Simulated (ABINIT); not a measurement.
# BP (P6_3mc) in ABINIT: single point with HSE06

Aim: the single point of BP with HSE06.

All numbers are computed with ABINIT 10.8.3 (patched build); they aren't measurements. Logs are shortened: lines on timing, memory, paths and dates and some standing lists are left out, and cuts for length are marked. The log counts tension as positive stress, the text compression.

### Step 1. The crystal as given

The structure is hexagonal, space group P6_3mc (No. 186). The conventional cell has a = 3.188 Å, b = 3.188 Å, c = 5.290 Å, α = 90.00°, β = 90.00°, γ = 120.00°. Around P (site symmetry 3m) lie 4 B at 1.96 to 1.98 Å. B (site symmetry 3m) is surrounded by 4 P at 1.96 to 1.98 Å.

Measurements of this composition are mostly on another form, of space group No. 216.

### Step 2. Single point, HSE06

The input, run.abi:

```
pp_dirpath "./"
pseudos "P_ONCV_PBE-1.2.upf, B_ONCV_PBE-1.2.upf"

acell 3*1.0
rprim
     6.0250433511     0.0000000000     0.0000000000
    -3.0125216756     5.2178406010     0.0000000000
     0.0000000000     0.0000000000     9.9967901508
ntypat 2
znucl 15 5
natom 4
typat 1 1 2 2
xcart
    -0.0000000002     1.8407748909     1.9816227152
     1.5941578182     0.9203874453     4.6266594802
    -0.0000000002     1.8407748909     0.0021548586
     1.5941578182     0.9203874453     2.6471916236 Angstrom

ecut 22.0

kptopt 1
ngkpt 8 8 4
nshiftk 1
shiftk 0.0 0.0 0.0

ixc -428

nband 10
occopt 1

nstep 60
diemac 6.0
toldfe 1.0e-7

iomode 3
prtwf 0
prtden 0
prteig 0
prtebands 0
enunit 2
```

Potentials or basis: SG15 NC PBE v1.2.

Run with:

```bash
> mpirun --bind-to none -np 8 abinit run.abi > log 2>&1
```

run.abo:

```text
.Version 10.8.3 of ABINIT
 Symmetries : space group P6_3 m c (#186); Bravais hP (primitive hexag.)
================================================================================
 Values of the parameters that define the memory need of the present run
     intxc =       0    ionmov =       0      iscf =       7    lmnmax =       4
     lnmax =       4     mgfft =      45  mpssoang =       2    mqgrid =    3001
     natom =       4  nloc_mem =       1    nspden =       1   nspinor =       1
    nsppol =       1      nsym =      12    n1xccc =       0    ntypat =       2
    occopt =       1   xclevel =       2
       mpw =        1574          nfft =       32805          nkpt =          30
================================================================================
================================================================================

--------------------------------------------------------------------------------
------------- Echo of variables that govern the present computation ------------
--------------------------------------------------------------------------------
 -outvars: echo values of preprocessed input variables --------
            acell      1.0000000000E+00  1.0000000000E+00  1.0000000000E+00 Bohr
              amu      3.09737620E+01  1.08110000E+01
           diemac      6.00000000E+00
             ecut      2.20000000E+01 Hartree
           enunit           2
              ixc        -428
                       outvar_i_n : Printing only first  50 k-points.
         kptrlatt        8    0    0      0    8    0      0    0    4
          kptrlen      3.99871606E+01
            natom           4
            nband          10
          nbandhf           8
            ngfft          27      27      45
             nkpt          30
           nkpthf         256
            nstep          60
             nsym          12
           ntypat           2
           prtden           0
        prtebands           0
           prteig           0
            prtwf           0
            rprim      6.0250433511E+00  0.0000000000E+00  0.0000000000E+00
                      -3.0125216756E+00  5.2178406010E+00  0.0000000000E+00
                       0.0000000000E+00  0.0000000000E+00  9.9967901508E+00
          spgroup         186
           toldfe      1.00000000E-07 Hartree
            typat      1  1  2  2
          usefock           1
           xangst      5.1014682386E-10  1.8407748905E+00  1.9816227170E+00
                       1.5941578175E+00  9.2038744572E-01  4.6266594802E+00
                       5.1014682386E-10  1.8407748905E+00  2.1548604030E-03
                       1.5941578175E+00  9.2038744572E-01  2.6471916236E+00
            xcart      9.6403778109E-10  3.4785604025E+00  3.7447242200E+00
                       3.0125216765E+00  1.7392802021E+00  8.7431192954E+00
                       9.6403778109E-10  3.4785604025E+00  4.0720960012E-03
                       3.0125216765E+00  1.7392802021E+00  5.0024671714E+00
             xred      3.3333333367E-01  6.6666666701E-01  3.7459266060E-01
                       6.6666666700E-01  3.3333333368E-01  8.7459266060E-01
                       3.3333333367E-01  6.6666666701E-01  4.0734035023E-04
                       6.6666666700E-01  3.3333333368E-01  5.0040734035E-01
            znucl       15.00000    5.00000

================================================================================

 chkinp: Checking input parameters for consistency.

================================================================================
== DATASET  1 ==================================================================

--- !DatasetInfo
iteration_state: {dtset: 1, }
dimensions: {natom: 4, nkpt: 30, mband: 10, nsppol: 1, nspinor: 1, nspden: 1, mpw: 1574, }
cutoff_energies: {ecut:  22.0, pawecutdg:  -1.0, }
electrons: {nelect:   1.60000000E+01, charge:   0.00000000E+00, occopt:   1.00000000E+00, tsmear:   1.00000000E-02, }
meta: {optdriver: 0, ionmov: 0, optcell: 0, iscf: 7, paral_kgb: 0, }
...

 Real(R)+Recip(G) space primitive vectors, cartesian coordinates (Bohr,Bohr^-1):
 R(1)=  6.0250434  0.0000000  0.0000000  G(1)=  0.1659739  0.0958251  0.0000000
 R(2)= -3.0125217  5.2178406  0.0000000  G(2)=  0.0000000  0.1916502  0.0000000
 R(3)=  0.0000000  0.0000000  9.9967902  G(3)=  0.0000000  0.0000000  0.1000321
 Unit cell volume ucvol=  3.1427625E+02 bohr^3
 Angles (23,13,12)=  9.00000000E+01  9.00000000E+01  1.20000000E+02 degrees

 getcut: wavevector=  0.0000  0.0000  0.0000  ngfft=  27  27  45
         ecut(hartree)=     22.000   => boxcut(ratio)=   2.04581

--- Pseudopotential description ------------------------------------------------
- pspini: atom type   1  psp file is ./P_ONCV_PBE-1.2.upf
12 -101130 1 -1 602                           pspcod,pspxc,lmax,lloc,mmax
     nproj     2     2

- pspini: atom type   2  psp file is ./B_ONCV_PBE-1.2.upf
12 -101130 1 -1 602                           pspcod,pspxc,lmax,lloc,mmax
     nproj     2     2

[... 48 lines left out ...]
- [  4.67605563E-15,   3.82048379E-05,   0.00000000E+00, ]
- [  0.00000000E+00,   0.00000000E+00,   4.99659738E-05, ]
pressure_GPa:  -1.2394E+00
xred      :
- [  3.3333E-01,   6.6667E-01,   3.7459E-01,  P]
- [  6.6667E-01,   3.3333E-01,   8.7459E-01,  P]
- [  3.3333E-01,   6.6667E-01,   4.0734E-04,  B]
- [  6.6667E-01,   3.3333E-01,   5.0041E-01,  B]
cartesian_forces: # hartree/bohr
- [  1.98785059E-25,  -1.87427869E-25,   2.41127130E-04, ]
- [ -7.15054167E-27,   1.42841504E-25,   2.41127130E-04, ]
- [ -2.43118417E-26,  -3.22012639E-26,  -2.41127130E-04, ]
- [ -1.67322675E-25,   7.67876292E-26,  -2.41127130E-04, ]
force_length_stats: {min:   2.41127130E-04, max:   2.41127130E-04, mean:   2.41127130E-04, }
...

 Integrated electronic density in atomic spheres:
 ------------------------------------------------
 Atom  Sphere_radius  Integrated_density
    1        2.00000          2.92907128
    2        2.00000          2.92251797
    3        2.00000          2.74827335
    4        2.00000          2.73722667
================================================================================

 ----iterations are completed or convergence reached----

 Mean square residual over all n,k,spin=   13.438E-08; max=  16.440E-06
 reduced coordinates (array xred) for    4 atoms
       0.333333333671      0.666666667011      0.374592660596
       0.666666667004      0.333333333677      0.874592660596
       0.333333333671      0.666666667011      0.000407340350
       0.666666667004      0.333333333677      0.500407340350
 rms dE/dt=  1.3919E-03; max dE/dt=  2.3726E-03; dE/dt below (all hartree)
    1      -0.000000000000      0.000000000000     -0.002448386302
    2       0.000000000000     -0.000000000000     -0.002448386302
    3       0.000000000000     -0.000000000000      0.002372608329
    4       0.000000000000     -0.000000000000      0.002372608329

 cartesian coordinates (angstrom) at end:
    1      0.00000000051015     1.84077489048340     1.98162271700296
    2      1.59415781748985     0.92038744571660     4.62665948020000
    3      0.00000000051015     1.84077489048340     0.00215486040296
    4      1.59415781748985     0.92038744571660     2.64719162360000

 cartesian forces (hartree/bohr) at end:
    1      0.00000000000000    -0.00000000000000     0.00024112712972
    2     -0.00000000000000     0.00000000000000     0.00024112712972
    3     -0.00000000000000    -0.00000000000000    -0.00024112712972
    4     -0.00000000000000     0.00000000000000    -0.00024112712972
 frms,max,avg= 1.3921481E-04 2.4112713E-04   0.000E+00  0.000E+00  3.790E-06 h/b

 cartesian forces (eV/Angstrom) at end:
    1      0.00000000000000    -0.00000000000000     0.01239925554317
    2     -0.00000000000000     0.00000000000000     0.01239925554317
    3     -0.00000000000000    -0.00000000000000    -0.01239925554317
    4     -0.00000000000000     0.00000000000000    -0.01239925554317
 frms,max,avg= 7.1587135E-03 1.2399256E-02   0.000E+00  0.000E+00  1.949E-04 e/A
 length scales=  1.000000000000  1.000000000000  1.000000000000 bohr
              =  0.529177210544  0.529177210544  0.529177210544 angstroms
 Fermi (or HOMO) energy (hartree) =   0.32928   Average Vxc (hartree)=  -0.32135
 Eigenvalues (hartree) for nkpt=  30  k points:
 kpt#   1, nband= 10, wtk=  0.00391, kpt=  0.0000  0.0000  0.0000 (reduced coord)
  -0.31092   -0.18015   -0.05046    0.24381    0.24381    0.31236    0.32928    0.32928
   0.46367    0.46371
 prteigrs : prtvol=0 or 1, do not print more k-points.

 Fermi (or HOMO) energy (eV) =   8.96023   Average Vxc (eV)=  -8.74444
 Eigenvalues (   eV  ) for nkpt=  30  k points:
 kpt#   1, nband= 10, wtk=  0.00391, kpt=  0.0000  0.0000  0.0000 (reduced coord)
  -8.46054   -4.90206   -1.37304    6.63452    6.63452    8.49980    8.96023    8.96023
  12.61713   12.61827
 prteigrs : prtvol=0 or 1, do not print more k-points.

--- !EnergyTerms
iteration_state     : {dtset: 1, }
comment             : Components of total free energy in Hartree
kinetic             :  9.24352843506043E+00
hartree             :  1.29197375921759E+00
xc                  : -4.63567406941434E+00
Ewald energy        : -2.09813750488150E+01
psp_core            :  1.41354555494787E-01
local_psp           : -5.71103692451196E+00
non_local_psp+x     :  1.72498775875370E+00
total_energy        : -1.89262415342148E+01
...

--- !EnergyTermsDC
iteration_state     : {dtset: 1, }
comment             : '"Double-counting" decomposition of free energy'
band_energy         :  8.68466009356775E-01
Ewald energy        : -2.09813750488150E+01
psp_core            :  1.41354555494787E-01
xc_dc               :  1.04529350033996E+00
total_energy_dc     : -1.89262609836235E+01
...

 Cartesian components of stress tensor (hartree/bohr^3)
  sigma(1 1)=  3.82048379E-05  sigma(3 2)=  0.00000000E+00
  sigma(2 2)=  3.82048379E-05  sigma(3 1)=  0.00000000E+00
  sigma(3 3)=  4.99659738E-05  sigma(2 1)=  4.67605563E-15

-Cartesian components of stress tensor (GPa)         [Pressure= -1.2394E+00 GPa]
- sigma(1 1)=  1.12402514E+00  sigma(3 2)=  0.00000000E+00
- sigma(2 2)=  1.12402514E+00  sigma(3 1)=  0.00000000E+00
- sigma(3 3)=  1.47004970E+00  sigma(2 1)=  1.37574306E-10

== END DATASET(S) ==============================================================
================================================================================

 -outvars: echo values of variables after computation  --------
            acell      1.0000000000E+00  1.0000000000E+00  1.0000000000E+00 Bohr
           etotal     -1.8926241534E+01
            fcart      1.9878505854E-25 -1.8742786908E-25  2.4112712972E-04
                      -7.1505416741E-27  1.4284150375E-25  2.4112712972E-04
                      -2.4311841692E-26 -3.2201263851E-26 -2.4112712972E-04
                      -1.6732267517E-25  7.6787629181E-26 -2.4112712972E-04
            rprim      6.0250433511E+00  0.0000000000E+00  0.0000000000E+00
                      -3.0125216756E+00  5.2178406010E+00  0.0000000000E+00
                       0.0000000000E+00  0.0000000000E+00  9.9967901508E+00
           strten      3.8204837869E-05  3.8204837860E-05  4.9965973794E-05
                       0.0000000000E+00  0.0000000000E+00  4.6760556263E-15
           xangst      5.1014682386E-10  1.8407748905E+00  1.9816227170E+00
                       1.5941578175E+00  9.2038744572E-01  4.6266594802E+00
                       5.1014682386E-10  1.8407748905E+00  2.1548604030E-03
                       1.5941578175E+00  9.2038744572E-01  2.6471916236E+00
             xred      3.3333333367E-01  6.6666666701E-01  3.7459266060E-01
                       6.6666666700E-01  3.3333333368E-01  8.7459266060E-01
                       3.3333333367E-01  6.6666666701E-01  4.0734035023E-04
                       6.6666666700E-01  3.3333333368E-01  5.0040734035E-01
 Calculation completed.
```

It took 28 min on 8 MPI ranks of Arm Neoverse V2, shared host; peak memory 0.96 GiB.

Results:

| Item | Value |
| --- | --- |
| Free energy | -515.0093 eV |
| Pressure | -1.2 GPa |
| Largest force | 0.012 eV/Å |
| Band gap on the k mesh | 1.99 eV, indirect (least direct gap 3.66 eV) |
| Valence electrons inside the program's atomic spheres | P 2.93, 2.92; B 2.75, 2.74 |

Forces on the atoms (eV/Å):
```
P    0.000  0.000  0.012
P    0.000  0.000  0.012
B    0.000  0.000 -0.012
B    0.000  0.000 -0.012
```

Stress tensor (GPa, compression positive):
```
-1.12  0.00  0.00
 0.00 -1.12  0.00
 0.00  0.00 -1.47
```

Caveat: Libxc's HSE differs a little from that of other programs; the potentials were made for another functional, which shifts forces and pressure. A k mesh can miss the band edges.
